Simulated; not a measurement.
A plane-wave DFT run (scalar-relativistic PAW potentials unless the input names others): input and command.

```yaml
crystal:
  lattice:
    - [0.5406842962, 2.5187975751, 2.5187975751]
    - [2.5187975751, 0.5406842962, 2.5187975751]
    - [2.5187975751, 2.5187975751, 0.5406842962]
  atoms:
    - { symbol: CDx, position: [0.0, 0.0, 0.0] }
basis:
  ecutwfc: 420
kpoints:
  mp_grid: { grid: [20, 20, 20] }
hamiltonian:
  xc: pbe
scf:
  occupations: { method: gaussian, width: 0.15 }
  max_iter: 60
output:
  forces: true
  eigenvalues: true
  stress: true
```

```bash
dft run input.yaml --threads 1 --pin off --max-ram 1228MiB --backend cpu --events-out ev --progress --plain --runs-dir out
```

Task: What is wrong with this input?

Result: The program refuses it, because of an unknown element (crystal.atoms[0].symbol: "Cd" → "CDx"). With the sound run's settings it is accepted.

Abridged log:
```
Error: YAML parse error: error: line 7 column 17: `CDx` is not an element symbol (H … Og, case-exact)
 --> <input>:7:17
  |
5 |     - [2.5187975751, 2.5187975751, 0.5406842962]
6 |   atoms:
7 |     - { symbol: CDx, position: [0.0, 0.0, 0.0] }
  |                 ^ `CDx` is not an element symbol (H … Og, case-exact)
8 | basis:
9 |   ecutwfc: 420
  |
```